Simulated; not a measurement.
## InAgO2: what changed settings do

The reference input for the program (plane-wave DFT with PAW):

```yaml
crystal:
  lattice:
    - [1.6383995577, 0.9459304257, 6.29263]
    - [-1.6383995577, 0.9459304257, 6.29263]
    - [0.0, -1.8918608513, 6.29263]
  atoms:
    - { symbol: In, position: [0.5, 0.5, 0.5] }
    - { symbol: Ag, position: [0.0, 0.0, 0.0] }
    - { symbol: O, position: [0.11, 0.11, 0.11] }
    - { symbol: O, position: [0.89, 0.89, 0.89] }
basis:
  ecutwfc: 420
kpoints:
  mp_grid: { grid: [6, 6, 6] }
hamiltonian:
  xc: pbe
scf:
  occupations: { method: gaussian, width: 0.1 }
output:
  forces: true
  stress: true
  eigenvalues: true
```

Command:

```bash
dft run input.yaml --threads 1 --pin off --max-ram 1331MiB --backend cpu --events-out ev --progress --plain --runs-dir out
```

The run converges in 6 SCF iterations on 32 irreducible k-points: pressure 5.92 GPa, largest force 0.224 eV/Å, gap on the sampled k-points 0.37 eV.

These settings were drawn at random to show what each does; none of the numbers is a converged property of the crystal. Each trial's input is given as a difference from the reference's; energies are extrapolated to zero smearing where there is one, and pressure is positive in compression.

Trial 1:

```diff
 kpoints:
-  mp_grid: { grid: [6, 6, 6] }
+  mp_grid: { kspacing: 0.52 }
 scf:
+  max_iter: 30
+  convergence: { dr2_threshold: "1e-8 eV" }
+accuracy: low
```

The run converges in 8 SCF iterations on 19 irreducible k-points: energy 0.36 meV per atom below the reference, pressure 5.85 GPa, largest force 0.230 eV/Å, gap on the sampled k-points 0.37 eV. It warns that the SCF threshold is loose for the stress.

Trial 2:

```diff
 crystal:
   atoms:
-    - { symbol: O, position: [0.11, 0.11, 0.11] }
+    - { symbol: O, position: [0.11, 0.11, 0.11], spin: 2.0 }
 basis:
-  ecutwfc: 420
+  ecutwfc: "22 Ha"
 kpoints:
-  mp_grid: { grid: [6, 6, 6] }
+  mp_grid: { grid: [3, 3, 3] }
 hamiltonian:
+  pseudopotentials: { kind: nc }
 scf:
+  lower_state_search: "off"
+  mixing: { ndim: 6 }
+  initial_density: { chi_scale: 0, normalization: atom }
+  max_iter: 66
 output:
+  populations: true
+magnetization:
+  spin_polarized: true
```

The run converges in 16 SCF iterations on 6 irreducible k-points: pressure 8.40 GPa (unreliable at so low a cutoff), largest force 0.241 eV/Å (unreliable too), cell moment 0.00 μB. It warns that the cutoff lies under the recommended one, 1240 eV for these potentials; that the starting moments were lost.

Trial 3:

```diff
 kpoints:
-  mp_grid: { grid: [6, 6, 6] }
+  mp_grid: { kspacing: 0.59 }
 hamiltonian:
-  xc: pbe
+  xc: lda
 scf:
-  occupations: { method: gaussian, width: 0.1 }
+  occupations: { method: tetrahedron_uncorrected }
 output:
+  populations: true
```

The run converges in 7 SCF iterations on 13 irreducible k-points: pressure -4.38 GPa, largest force 0.218 eV/Å, gap on the sampled k-points 0.29 eV. It warns that the printed bands weren't solved further after the SCF.

Trial 4 (volume scaled):

```diff
 crystal:
   lattice:
-    - [1.6383995577, 0.9459304257, 6.29263]
-    - [-1.6383995577, 0.9459304257, 6.29263]
-    - [0.0, -1.8918608513, 6.29263]
+    - [1.7115441476, 0.9881604744, 6.5735577132]
+    - [-1.7115441476, 0.9881604744, 6.5735577132]
+    - [0.0, -1.9763209487, 6.5735577132]
 basis:
-  ecutwfc: 420
+  ecutwfc: 170
 scf:
-  occupations: { method: gaussian, width: 0.1 }
+  occupations: { method: fixed }
+  algorithm: density_mixing
+  max_iter: 30
+  convergence: { dr2_threshold: "1e-6 eV" }
```

The run converges in 8 SCF iterations on 32 irreducible k-points: energy 20.36 eV per atom above the reference, pressure 23.68 GPa (unreliable at so low a cutoff), largest force 1.833 eV/Å (unreliable too), no gap. It warns that bands overlap at the filling; that the cutoff lies under the recommended one, 420 eV for these potentials; that the SCF threshold is loose for the forces; that the bands looked metallic on the way; that the SCF threshold is loose for the stress.

Trial 5:

```diff
 hamiltonian:
+  hubbard:
+    sites: [{ species: Ag, l: d, u: 7.0, j: 0.44 }]
+    projectors: atomic
+  dispersion: d4
 scf:
+  self_checks: high
```

The run converges in 9 SCF iterations on 32 irreducible k-points: pressure 4.05 GPa, largest force 0.092 eV/Å, gap on the sampled k-points 0.79 eV. Under a U the state reached may not be the lowest.

Trial 6:

```diff
 hamiltonian:
-  xc: pbe
+  xc: pbesol
 scf:
+  n_extra_bands: 5
```

The run converges in 7 SCF iterations on 32 irreducible k-points: pressure 0.07 GPa, largest force 0.234 eV/Å, gap on the sampled k-points 0.29 eV.

Wall-clock times with 4 atoms in the input: LDA single point, 3.7 s; PBE single point (4 runs), 3.7 to 11 s each; PBEsol single point, 6.1 s; PBE+D4+U single point, 9.7 s. They ran on one thread (processor not recorded). This isn't a like-for-like benchmark. The program was a development build.
